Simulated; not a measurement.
Level of theory: DFT PBE, scalar-relativistic, plane waves, PAW. Settings: cutoff 420 eV, Γ-centred meshes spaced at most about 0.3 Å⁻¹ (2π included), Gaussian smearing. No spin polarisation.

Temperature and zero-point effects are left out.

Compare these two cells of CdI2, each relaxed at this level.

A.

Space group P6/mmm (No. 191). a = 5.897 Å, b = 5.897 Å, c = 9.519 Å, α = 90.00°, β = 90.00°, γ = 120.00°
```
atom  site  symmetry       x       y       z
  Cd    1a     6/mmm  0.0000  0.0000  0.0000
   I    2e       6mm  0.0000  0.0000  0.2722
```

B.

Space group P-3m1 (No. 164). a = 4.330 Å, b = 4.330 Å, c = 7.801 Å, α = 90.00°, β = 90.00°, γ = 120.00°
```csv
atom,site,symmetry,x,y,z
Cd,1a,-3m.,0.0000,0.0000,0.0000
I,2d,3m.,0.3333,0.6667,0.2203
```

Question: Which would you expect to be lower, and how large is the difference?

Answer: B is lower, by 252 meV/atom. A has space group P6/mmm (No. 191), 95.6 Å³/atom and a gap of 2.71 eV on its mesh; B has the cadmium iodide type, space group P-3m1 (No. 164), 42.2 Å³/atom and a gap of 2.47 eV. Counting I atoms around Cd (those within 1.25 times the shortest such distance or 1.15 times the sum of covalent radii), A has Cd 2 and B has Cd 6. Origin: A, invented; B, reached from a Materials Project cell.

No dispersion correction is applied, so the spacing and binding between layers, chains or molecules are poorly described (P6/mmm, P-3m1), and this can change margins and order among such cells. These runs have no spin–orbit coupling, which can matter for I. Kohn–Sham gaps at this level usually fall short of measured ones. The missing spin–orbit coupling can work the other way here. Cells relaxed within their symmetry can be saddle points.
